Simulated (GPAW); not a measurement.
# Cu (Fm-3m) in GPAW: notebook

The runs below take Cu through equation of state, band structure, with PBEsol+D3(BJ), WC.

Everything below comes from runs of GPAW 26.7.0. Logs are shortened: lines on timing, memory, paths and dates and some standing lists are left out, and cuts for length are marked. The log counts tension as positive stress, the text compression.

## (1) The crystal as given

Symmetry: Fm-3m, No. 225, cubic system. Conventional cell: a = 3.615 Å, b = 3.615 Å, c = 3.615 Å, α = 90.00°, β = 90.00°, γ = 90.00°. Around Cu (site symmetry m-3m) lie 12 Cu at 2.56 Å.

## (2) Equation of state, PBEsol+D3(BJ)

Input file run.py:

```python
from ase import Atoms
from ase.calculators.mixing import SumCalculator
from ase.eos import EquationOfState
from ase.io import Trajectory
from ase.units import GPa
from dftd3.ase import DFTD3
from gpaw import GPAW, PW, setup_paths

setup_paths.insert(0, '.')

atoms = Atoms(['Cu'],
              cell=[[0.0, 1.8075, 1.8075],
                    [1.8075, 0.0, 1.8075],
                    [1.8075, 1.8075, 0.0]],
              scaled_positions=[[0.0, 0.0, 0.0]],
              pbc=True)

traj = Trajectory('eos.traj', 'w')
volumes, energies = [], []
for x in [0.94, 0.96, 0.98, 1.0, 1.02, 1.04, 1.06]:
    a = atoms.copy()
    a.set_cell(atoms.cell * x**(1 / 3), scale_atoms=True)
    calc = GPAW(mode=PW(600),
                xc='PBEsol',
                kpts={'size': (13, 13, 13), 'gamma': True},
                occupations={'name': 'fermi-dirac', 'width': 0.05},
                nbands=14,
                convergence={'density': 1e-05, 'energy': 1e-05},
                maxiter=150,
                txt=f'eos-{x:.2f}.txt')
    a.calc = SumCalculator([calc, DFTD3(method='pbesol', damping='d3bj')])
    energies.append(a.get_potential_energy())
    volumes.append(a.get_volume())
    p = -a.get_stress()[:3].mean() / GPa
    calc.write(f'eos-{x:.2f}.gpw')
    traj.write(a)
    print(f'{x:.2f} {volumes[-1]:10.4f} A^3 {energies[-1]:14.6f} eV {p:9.3f} GPa', flush=True)

v0, e0, B = EquationOfState(volumes, energies, eos='birchmurnaghan').fit()
print(f'V0 = {v0:.4f} A^3, E0 = {e0:.6f} eV, B0 = {B / GPa:.2f} GPa')
```

Potentials or basis: PAW data sets generated in the run's folder for this functional, pw.

The run is started by

```console
> gpaw-setup -f PBEsol Cu
> OMP_NUM_THREADS=1 python run.py
```

What it wrote:

```text
__  _  _
 | _ |_)|_||  |
 |__||  | ||/\| - 26.7.0

Input parameters:
  mode=PW(ecut=600.0),
  convergence={'density': 1e-05, 'energy': 1e-05},
  kpts=MonkhorstPack(size=(13, 13, 13), gamma=True),
  maxiter=150,
  nbands=14,
  occupations=Occupations(name='fermi-dirac', width=0.05),
  xc=XC(name='PBEsol')

Diagonalizing LCAO Hamiltonian
Converting LCAO to pw mode

       Cu

Atoms  # Å, Bohr magnetons
|   | symbol |        x |        y |        z |    initial magnetic moments |
|---|--------|----------|----------|----------|-----------------------------|
| 0 |     Cu | 0.000000 | 0.000000 | 0.000000 | ( 0.0000,  0.0000,  0.0000) |

Unit cell  # Å
| periodic |        x |        y |        z |  lengths |    angles |
|----------|----------|----------|----------|----------|-----------|
|      yes | 0.000000 | 1.783071 | 1.783071 | 2.521644 | 60.000000 |
|      yes | 1.783071 | 0.000000 | 1.783071 | 2.521644 | 60.000000 |
|      yes | 1.783071 | 1.783071 | 0.000000 | 2.521644 | 60.000000 |

Number of symmetries: 48
Symmetry operations  # r_c * U_cc + t_c -> r_c
|    | kind |            matrix            |
|----|------|------------------------------|
|  0 |  σ   |  1, 0, 0,  1, 0,-1,  1,-1, 0 |
|  1 |  C2  |  1, 0, 0,  1,-1, 0,  1, 0,-1 |
|  2 |  E   |  1, 0, 0,  0, 1, 0,  0, 0, 1 |
|  3 |  σ   |  1, 0, 0,  0, 0, 1,  0, 1, 0 |
|  4 |  C4  |  1, 0,-1,  1, 0, 0,  1,-1, 0 |
|  5 |  S6  |  1, 0,-1,  1,-1, 0,  1, 0, 0 |
|  6 |  σ   |  1, 0,-1,  0, 1,-1,  0, 0,-1 |
|  7 |  C3  |  1, 0,-1,  0, 0,-1,  0, 1,-1 |
|  8 |  S6  |  1,-1, 0,  1, 0, 0,  1, 0,-1 |
|  9 |  C4  |  1,-1, 0,  1, 0,-1,  1, 0, 0 |
| 10 |  C3  |  1,-1, 0,  0,-1, 1,  0,-1, 0 |
| 11 |  σ   |  1,-1, 0,  0,-1, 0,  0,-1, 1 |
| 12 |  σ   |  0, 1, 0,  1, 0, 0,  0, 0, 1 |
| 13 |  C4  |  0, 1, 0,  0, 1,-1, -1, 1, 0 |
| 14 |  C3  |  0, 1, 0,  0, 0, 1,  1, 0, 0 |
| 15 |  S6  |  0, 1, 0, -1, 1, 0,  0, 1,-1 |
| 16 |  C2  |  0, 1,-1,  1, 0,-1,  0, 0,-1 |
| 17 |  σ   |  0, 1,-1,  0, 1, 0, -1, 1, 0 |
| 18 |  S4  |  0, 1,-1,  0, 0,-1,  1, 0,-1 |
| 19 |  C4  |  0, 1,-1, -1, 1, 0,  0, 1, 0 |
| 20 |  C3  |  0, 0, 1,  1, 0, 0,  0, 1, 0 |
| 21 |  σ   |  0, 0, 1,  0, 1, 0,  1, 0, 0 |
| 22 |  S6  |  0, 0, 1,  0,-1, 1, -1, 0, 1 |
| 23 |  C4  |  0, 0, 1, -1, 0, 1,  0,-1, 1 |
| 24 |  S4  |  0, 0,-1,  1, 0,-1,  0, 1,-1 |
| 25 |  C3  |  0, 0,-1,  0, 1,-1,  1, 0,-1 |
| 26 |  C2  |  0, 0,-1,  0,-1, 0, -1, 0, 0 |
| 27 |  S6  |  0, 0,-1, -1, 0, 0,  0,-1, 0 |
| 28 |  S4  |  0,-1, 1,  1,-1, 0,  0,-1, 0 |
| 29 |  C4  |  0,-1, 1,  0, 0, 1, -1, 0, 1 |
| 30 |  C2  |  0,-1, 1,  0,-1, 0,  1,-1, 0 |
| 31 |  σ   |  0,-1, 1, -1, 0, 1,  0, 0, 1 |
| 32 |  C3  |  0,-1, 0,  1,-1, 0,  0,-1, 1 |
| 33 |  S6  |  0,-1, 0,  0, 0,-1, -1, 0, 0 |
| 34 |  S4  |  0,-1, 0,  0,-1, 1,  1,-1, 0 |
| 35 |  C2  |  0,-1, 0, -1, 0, 0,  0, 0,-1 |
| 36 |  C2  | -1, 1, 0,  0, 1, 0,  0, 1,-1 |
| 37 |  S6  | -1, 1, 0,  0, 1,-1,  0, 1, 0 |
| 38 |  S4  | -1, 1, 0, -1, 0, 1, -1, 0, 0 |
| 39 |  C3  | -1, 1, 0, -1, 0, 0, -1, 0, 1 |
| 40 |  S6  | -1, 0, 1,  0, 0, 1,  0,-1, 1 |
| 41 |  C2  | -1, 0, 1,  0,-1, 1,  0, 0, 1 |
| 42 |  C3  | -1, 0, 1, -1, 1, 0, -1, 0, 0 |
| 43 |  S4  | -1, 0, 1, -1, 0, 0, -1, 1, 0 |
| 44 |  C2  | -1, 0, 0,  0, 0,-1,  0,-1, 0 |
| 45 |  i   | -1, 0, 0,  0,-1, 0,  0, 0,-1 |
| 46 |  σ   | -1, 0, 0, -1, 1, 0, -1, 0, 1 |
| 47 |  C2  | -1, 0, 0, -1, 0, 1, -1, 1, 0 |

BZ-sampling:
  Number of BZ points: 2197
  Number of IBZ points: 84

  Monkhorst-Pack size: [13, 13, 13]
  Monkhorst-Pack shift: [0, 0, 0]

K-points  # in reciprocal-cell coordinates
|     |                                coordinates |     weight |
|-----|--------------------------------------------|------------|
|   0 | (  0.00000000,   0.00000000,   0.00000000) | 0.00045517 |
|   1 | (  0.07692308,   0.07692308,   0.00000000) | 0.00273100 |
|   2 | (  0.07692308,   0.07692308,   0.07692308) | 0.00364133 |
|   3 | (  0.15384615,   0.07692308,   0.07692308) | 0.00546199 |
|   4 | (  0.15384615,   0.15384615,   0.00000000) | 0.00273100 |
|   5 | (  0.15384615,   0.15384615,   0.07692308) | 0.01092399 |
|   6 | (  0.15384615,   0.15384615,   0.15384615) | 0.00364133 |
|   7 | (  0.23076923,   0.15384615,   0.07692308) | 0.01092399 |
|   8 | (  0.23076923,   0.15384615,   0.15384615) | 0.01092399 |
|   9 | (  0.23076923,   0.23076923,   0.00000000) | 0.00273100 |
| ... |                                            |            |
|  83 | (  0.46153846,   0.46153846,   0.46153846) | 0.00364133 |

Plane wave coefficients: 388
Cutoff: 600.0 eV

Spin-components: 1 (collinear spins)
Bands:           14
Projectors:      6
Spin-degeneracy: 2
Datatype:        complex128

Parallelization:
  kpt:    1
  domain: 1
  band:   1

Density:
  Valence electrons: 11.0
  Components: 1
  Grid points: [15 15 15]
  Charge: 0.0  # |e|

Potential:
  Grid points: [15 15 15]

species:
  Cu:
    name:    Copper
    Z:       29.0
    valence: 11
    core:    18
    charge:  0.0  # [|e|]
    compensation charges:
      type: gauss
      rc: 0.33  # [Å]
      lmax: 2
    cutoffs:
      filter: 2.06  # [Å]
      core: 2.43  # [Å]
    projectors
    | kind |    occ | energy [eV] | rcut [Å] |
    |------|--------|-------------|----------|
    |   4s |  1.000 |      -4.607 |    1.164 |
    |   4p |  0.000 |      -0.637 |    1.164 |
    |   3d | 10.000 |      -5.060 |    1.058 |
    |    s |        |      22.604 |    1.164 |
    |    p |        |      26.574 |    1.164 |
    |    d |        |      22.151 |    1.058 |

    Using partial waves for Cu as LCAO basis

Reference energy: -44984.480490  # eV

eigensolver:
  PPCG
  Converge bands: occupied
  niter=2

density mixing:
  MSR1-Mixer
  Pratt-step length: 0.05
  Maximum mixing coefficient: 0.75
  Old densities: 10
  SVD Regularization: 0.005
  Good broyden scale: 1.0
  Trust region scale: 1.0
  Backstep threshold: 4.0
  History deletion threshold: 6.0
  Fourier metric: weight=20.0, sigma=0.015

occupation numbers:
  Fermi-Dirac:
    width: 0.0500  # eV

poisson solver:
  ecut: 4800.0  # eV

xc functional:
  name: PBEsol with 2 nearest neighbor stencil

convergence criteria:
- Maximum integral of absolute [dens]ity change: 1e-05 electrons / valence electron
- Maximum [total energy] change in last 3 cyles: 1e-05 eV / valence electron
- Maximum integral of absolute [eigenst]ate change: 4e-08 eV^2 / valence electron
maximum number of iterations: 150

SCF iterations
|iter     | |      energy | eigst |  dens |
|---------|-|-------------|-------|-------|
|iter:   1| |   -5.289118 | -0.43 |       |
|iter:   2| |   -4.885977 | -3.00 | -0.88 |
|iter:   3| |   -4.250236 | -1.95 | -0.97 |
|iter:   4| |   -4.239822 | -3.92 | -1.82 |
|iter:   5| |   -4.232320 | -3.58 | -1.96 |
|iter:   6| |   -4.232336 | -6.48 | -3.53 |
|iter:   7| |   -4.232338c| -6.15 | -3.63 |
|iter:   8| |   -4.232338c| -8.78c| -4.39 |
|iter:   9| |   -4.232338c| -7.87c| -4.95 |
|iter:  10| |   -4.232338c| -8.90c| -5.58c|

Converged in 10 steps
Energy contributions relative to reference atoms: (reference = -44984.480490)

Energy contributions:
  Kinetic:         -13.298289
  Coulomb:          10.693603
  Zero:              0.060853
  External:          0.000000
  Xc:               -1.687149
  Entropy:          -0.002714
  Spinorbit:         0.000000
  ----------------------------
  Free energy:      -4.233695
  Extrapolated:     -4.232338

dipole moment: (-7.804974, -7.804974, -7.804974)  # |e|*Ang

Fermi level: 8.567
Eigenvalues  # (at kpt = [0.000, 0.000, 0.000])
| band index |      eig [eV] | occ [0-2] |
|------------|---------------|-----------|
|          0 |        -1.331 |     2.000 |
|          1 |         5.239 |     2.000 |
|          2 |         5.239 |     2.000 |
|          3 |         5.239 |     2.000 |
|          4 |         6.121 |     2.000 |
|          5 |         6.121 |     2.000 |
|          6 |        31.816 |     0.000 |
|          7 |        34.466 |     0.000 |
|          8 |        34.466 |     0.000 |
|          9 |        34.466 |     0.000 |
|         10 |        36.669 |     0.000 |
|         11 |        36.669 |     0.000 |
|         12 |        36.669 |     0.000 |
|         13 |        40.596 |     0.000 |

No gap
No difference between direct/indirect transitions

Stress tensor  # eV/Ang^3
|         x |         y |         z |
|-----------|-----------|-----------|
| -0.010122 | -0.000000 |  0.000000 |
| -0.000000 | -0.010122 |  0.000000 |
|  0.000000 |  0.000000 | -0.010122 |

# Writing to eos-0.96.gpw (mode='')
```

Wall time 77 s (1 thread of Arm Neoverse V1, shared host); peak memory 0.18 GiB.

What came out:

```
Equilibrium volume : 10.96 Å³/atom (rough: see the caveat)
Bulk modulus       : 189 GPa (rough)
```

Energy against volume, from the lowest point:
```
volume (Å³/atom)  energy (meV/atom)
          11.102               0.00
          11.338               6.18
          11.574              17.24
          11.810              32.55
          12.047              51.58
          12.283              73.87
          12.519              99.01
```

Caveat: with this Cu data set, volumes or pressures lay over 1.5 % or 2 GPa off other programs in two to four cells of ten; the minimum lies near or beyond the end of the volumes run.

## (3) Band structure, WC

Input file run.py:

```python
from ase.dft.bandgap import bandgap
from ase.io import write
from ase.spacegroup import crystal
from ase.units import GPa
from gpaw import GPAW, PW, setup_paths

setup_paths.insert(0, '.')

# Cu 4a
atoms = crystal(['Cu'],
                basis=[[0.0, 0.0, 0.0]],
                spacegroup=225, setting=1,  # Fm-3m
                cellpar=[3.615, 3.615, 3.615, 90.0, 90.0, 90.0],
                primitive_cell=True)

calc = GPAW(mode=PW(600),
            xc='WC',
            kpts={'size': (13, 13, 13), 'gamma': True},
            occupations={'name': 'fermi-dirac', 'width': 0.05},
            nbands=14,
            convergence={'density': 1e-05, 'energy': 1e-05},
            maxiter=150,
            txt='gpaw.txt')
atoms.calc = calc
energy = atoms.get_potential_energy()
forces = atoms.get_forces()
stress = atoms.get_stress()
calc.write('gs.gpw')
write('result.traj', atoms)
print(f'Energy: {energy:.6f} eV')
print('Forces (eV/A):')
print(forces.round(4))
print('Stress (GPa):', (stress / GPa).round(3))
print('Fermi level:', round(calc.get_fermi_level(), 4), 'eV')
print(f'Gap: {bandgap(calc)[0]:.4f} eV, direct: {bandgap(calc, direct=True)[0]:.4f} eV')

path = atoms.cell.bandpath('GXWKGLUWLK,UX', npoints=60, eps=1e-4)
bs_calc = calc.fixed_density(kpts=path, symmetry='off', nbands=21,
                             convergence={'bands': 'CBM+6.0', 'eigenstates': 1e-6}, txt='bands.txt')
bs = bs_calc.band_structure()
bs.write('bs.json')
print(f'Gap on the path: {bandgap(bs_calc)[0]:.4f} eV')
```

Potentials or basis: PAW data sets generated in the run's folder for this functional, pw.

The run is started by

```console
> gpaw-setup -f WC Cu
> OMP_NUM_THREADS=1 python run.py
```

Run time: 18 s. Hardware: 1 thread of Arm Neoverse V1, shared host; peak memory 0.15 GiB.

Results (log left out):

```yaml
Free_energy: -4.1856 eV
Pressure: -4.0 GPa
Band_gap_along_the_path: none (metal or under the smearing width)
```

Levels at the corners of the path, in eV from the Fermi level:
```tsv
point	band 3	band 4	band 5	band 6	band 7
Γ	-3.20	-3.20	-2.38	-2.38	22.98
X	-1.82	-1.66	-1.66	1.29	6.95
W	-3.71	-2.42	-1.66	6.03	6.03
K	-2.94	-2.24	-1.86	4.15	5.56
Γ	-3.20	-3.20	-2.38	-2.38	22.98
L	-3.23	-1.80	-1.80	-1.20	3.58
U	-2.94	-2.24	-1.86	4.15	5.56
W	-3.71	-2.42	-1.66	6.03	6.03
L	-3.23	-1.80	-1.80	-1.20	3.58
K	-2.94	-2.24	-1.86	4.15	5.56
U	-2.94	-2.24	-1.86	4.15	5.56
X	-1.82	-1.66	-1.66	1.29	6.95
```

Caveat: with this Cu data set, volumes or pressures lay over 1.5 % or 2 GPa off other programs in two to four cells of ten.
